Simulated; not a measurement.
**O on a S site in Li2S**

Level of theory: DFT PBEsol, scalar-relativistic, plane waves, PAW. Settings: 420 eV cutoff, 2×2×2 k-mesh, shifted by half a step, Gaussian smearing of 0.01 eV, collinear spin in charge +1, -1 alone.

Host crystal, relaxed:

```yaml
crystal:
  lattice:
    - [0.00000, 2.82744, 2.82744]
    - [2.82744, 0.00000, 2.82744]
    - [2.82744, 2.82744, 0.00000]
  atoms:
    - { symbol: Li, position: [0.75000, 0.75000, 0.75000] }
    - { symbol: Li, position: [0.25000, 0.25000, 0.25000] }
    - { symbol: S, position: [0.00000, 0.00000, 0.00000] }
```

Supercell of 48 atoms, rows in host cell vectors: 1 1 1; 1 -3 1; 1 1 -3. Atoms relax at the host's cell, keeping the symmetry that the supercell leaves at the site. The cell is small, so energies carry finite-size errors of tenths of an eV. The host's Kohn–Sham gap is 3.20 eV. Atoms are taken from and returned to the elements' standard states. Charged cells are corrected for image charges with the computed static dielectric tensor (mean 7.5) and aligned with the host's potential at far atoms (alignment terms reach 0.38 eV; the program doubts the alignment in some charges, where it is up to 0.38 eV). No band-filling term is added, and the Fermi level counts from the host's valence band top.

Starting moments were lost in some runs.

Defect: O on a S site set at (0.000, 0.000, 0.000) of the host cell. Before relaxation its nearest neighbours are 8 Li at 2.45 Å.

```tsv
charge	E_f at the valence band top (eV)	over the neutral state (eV)	moment (μB)	largest move (Å)	atoms near the site
+1	-0.07	0.32	1.00	0.22	8 Li at 2.23 Å
0	-0.40	0.00	0.00	0.21	8 Li at 2.24 Å
-1	3.38	3.77	0.50	0.21	8 Li at 2.24 Å
```

Among the charges computed the stable one is 0 at the valence band top and stays so across the gap. In charge +1, -1 the extra carrier would gain by moving to a band edge of the host, so it isn't bound in the gap. In charge +1, -1 the cell has partly filled bands: a level of the defect may be part filled, the carrier may sit in the host's bands, or levels may cross between the k points, so transitions that involve it are doubtful. Fractional moments come from partly filled bands of the small cell.

Run times: 7 of the runs behind this took 2.1 to 17 s of wall time each (median 4.8 s), on 1 to 8 threads of AMD EPYC 9R45 (Zen 5) or Arm Neoverse V2 (where recorded). Of these: PBEsol single point, 4.5 s on 4 threads; PBEsol relaxation (3 runs), 8.9 to 17 s each on 4 threads. Launch command of the longest: `dft run input.yaml --threads 4 --pin off --max-ram 6144MiB --backend cpu --events-out ev --progress --plain --runs-dir out`. Each time covers all that its run computed. Some machines were shared, and the program was a development build.
